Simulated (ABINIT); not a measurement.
Here is an ABINIT 10.8.3 (patched build) calculation.

Contents of run.abi:

```
# Datasets: ground state, then fixed potential
ndtset 2

# Pseudopotentials
pp_dirpath "./"
pseudos "Ir.GGA_PBE-JTH.xml, Sn.GGA_PBE-JTH.xml"

# Structure
acell 4.4816427792 4.4816427792 4.4816427792 Angstrom
rprim
     0.0000000000     0.7071067812     0.7071067812
     0.7071067812     0.0000000000     0.7071067812
     0.7071067812     0.7071067812     0.0000000000
ntypat 2
znucl 77 50
natom 3
typat 1 2 2
xred
     0.0000000000     0.0000000000     0.0000000000
     0.7500000000     0.7500000000     0.7500000000
     0.2500000000     0.2500000000     0.2500000000

# Plane-wave basis
ecut 26.0
pawecutdg 48.0
pawxcdev 0

# Exchange and correlation
ixc -106131

# Bands and occupations
occopt 3
tsmear 0.05 eV

# SCF cycle
nstep 100

# Output
iomode 3
prtwf 0
prteig 0
prtebands 0
enunit 1
prtden1 1

# Dataset 1
kptopt1 1
ngkpt1 7 7 7
nshiftk1 1
shiftk1 0.0 0.0 0.0
nband1 26
tolvrs1 1.0e-9

# Dataset 2: bands along G-X-W-K-G-L-U-W-L-K
iscf2 -2
getden2 1
nband2 32
nbdbuf2 4
tolwfr2 1.0e-11
kptopt2 -9
ndivsm2 5
prteig2 1
prtvol2 -3
kptbounds2
     0.0000000000     0.0000000000     0.0000000000
     0.5000000000     0.0000000000     0.5000000000
     0.5000000000     0.2500000000     0.7500000000
     0.3750000000     0.3750000000     0.7500000000
     0.0000000000     0.0000000000     0.0000000000
     0.5000000000     0.5000000000     0.5000000000
     0.6250000000     0.2500000000     0.6250000000
     0.5000000000     0.2500000000     0.7500000000
     0.5000000000     0.5000000000     0.5000000000
     0.3750000000     0.3750000000     0.7500000000
```

Potentials or basis: JTH PAW PBE v2.0.

Run with:

```bash
$ abinit run.abi > log 2>&1
```

(1) Predict the pressure.

(2) Estimate the band gap on the k mesh.

Results:

(1) 12.4 GPa.

(2) none (metal or under the smearing width).

Caveat: the PAW data sets were made with another functional, which shifts forces and pressure a little; spin-orbit coupling is left out, which moves the levels of the heavy elements.

A run of the BLYP band structure behind this (3 atoms in its input) took 4.2 min (wall time) on one thread of Arm Neoverse V2. The host was shared with other jobs, which can slow a run.
